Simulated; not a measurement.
AgAu:

```xyz
2
Lattice="2.9352 0.0000 0.0000 -1.4676 2.5419 0.0000 0.0000 0.0000 4.6969" Properties=species:S:1:pos:R:3 pbc="T T T"
Au    1.4676    0.8473    0.0000
Ag    0.0000    0.0000    2.3485
```

The cell comes from a database or a generator and needn't be the stable form of this composition.

- Program: an electronic-structure code
- Task: single point
- Functional: PBEsol
- Potentials or basis: all-electron LAPW, scalar-relativistic
- Cutoff: 242 eV (chosen from the basis error)
- Basis error allowed: 0.001 eV/atom
- k mesh: 10 × 10 × 6
- Occupations: fermi-dirac, width 0.05 eV
- Spin: no spin polarisation

On this cell: pressure -4.9 GPa; largest force under 0.003 eV/Å; band gap on the k mesh none (metal or under the smearing width).

The same run follows on a disturbed copy (atoms moved at random, drawn with an rms of 0.05 Å):

```
Au Ag
1.0
     2.93517    0.00000    0.00000
    -1.46758    2.54193    0.00000
     0.00000    0.00000    4.69691
Au Ag
1 1
Direct
  0.66103 0.31770 0.99729
  0.02031 0.01576 0.50354
```

What changes?

The energy (extrapolated to zero smearing) moves by +2.8 meV/atom; pressure -4.8 GPa; largest force 0.202 eV/Å; band gap on the k mesh none (metal or under the smearing width).

Forces in eV/Å, atoms in the order of the input:
```
Au   0.037  0.063  0.188
Ag  -0.037 -0.063 -0.188
```

Stress tensor (GPa, compression positive):
```
-4.98  0.20  0.06
 0.20 -5.96  0.10
 0.06  0.10 -3.33
```

Time and hardware: of two timed runs behind this (PBEsol single point; inputs of 2 atoms), the shorter took 32 s of wall time and the longer 3.6 min, on one thread of Arm Neoverse V2. Launch command: `dft run input.yaml --threads 1 --pin off --max-ram 3072MiB --backend cpu --events-out ev --progress --plain --runs-dir out`. The hosts were shared with other jobs. The program was a development build.
